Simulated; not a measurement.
## LaMg: the effect of functional

The system is LaMg.

```xyz
2
Lattice="3.9650 0.0000 0.0000 0.0000 3.9650 0.0000 0.0000 0.0000 3.9650" Properties=species:S:1:pos:R:3 pbc="T T T"
La    1.9825    1.9825    1.9825
Mg    0.0000    0.0000    0.0000
```

Alike in all runs:

| Quantity | Value |
| --- | --- |
| Program | unnamed code |
| Task | band structure |
| Potentials or basis | built-in PAW |
| k mesh | 4 × 4 × 4 |
| Occupations | fermi-dirac, width 0.05 eV |
| Spin | no spin polarisation |

| functional | cutoff | pressure (GPa) |
| --- | --- | --- |
| LDA | 420 eV (not typed: the program's choice for these potentials) | -3.4 |
| PBEsol | 420 eV (not typed: the program's choice for these potentials) | -2.1 |
| r2SCAN | 500 eV (not typed: the program's choice for these potentials) | ? |

Q: What does the run with functional r2SCAN give?

A: Pressure -0.5 GPa.

Caveats: all runs use coarse meshes; the PAW data sets come from PBE, with cores solved anew for the run's functional, which leaves a small shift of forces and pressure; the magnetic or orbital state may not be the lowest (some runs).

Wall times with 2 atoms in the input: PBEsol band structure, 1.5 s; LDA band structure, 2.2 s; r2SCAN band structure, 3.2 s. They ran on 2 threads of Arm Neoverse V2. The times give a sense of scale, and aren't a controlled comparison. The hosts were shared, so the times are rough. The program was a development build.
